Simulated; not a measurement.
The system is Ta2Se.

```
Ta Se
1.0
     3.37500    0.00000    0.00000
     0.00000    3.37500    0.00000
     0.00000    0.00000    9.83200
Ta Se
4 2
Direct
  0.00000 0.50000 0.92240
  0.50000 0.00000 0.07760
  0.00000 0.50000 0.24470
  0.50000 0.00000 0.75530
  0.00000 0.50000 0.63350
  0.50000 0.00000 0.36650
```

Base run:

```yaml
Program: an electronic-structure code
Functional: PBEsol
Potentials_or_basis: built-in PAW
Cutoff: "420 eV (not typed: the program's choice for these potentials)"
k_mesh: 8 × 8 × 3
Occupations: fermi-dirac, width 0.05 eV
Spin: no spin polarisation
Hubbard_terms: Ta d U = 2 eV
```

Its results: band gap on the k mesh none (metal or under the smearing width); pressure -1.5 GPa; largest force 0.085 eV/Å.

Question: The run is repeated on the same cell with these changes: hubbard terms from Ta d U = 2 eV to Ta d U = 1 eV. What comes out?

Answer: Band gap on the k mesh none (metal or under the smearing width); pressure -2.2 GPa; largest force 0.133 eV/Å.

Caveats: spin-orbit coupling is left out, which moves the levels of the heavy elements; U without spin polarisation on a metal has little footing; the PAW data sets come from PBE, with cores solved anew for the run's functional, which leaves a small shift of forces and pressure.

Of two timed runs behind this (PBEsol+U band structure; inputs of 6 atoms), the shorter took 45 s of wall time and the longer 47 s, on 2 threads of Intel Xeon at 2.5 GHz (Skylake/Cascade Lake). Launch command: `dft run input.yaml --threads 2 --pin off --max-ram 5632MiB --backend cpu --events-out ev --progress --plain --runs-dir out`. The hosts were shared with other jobs. The program was a development build.
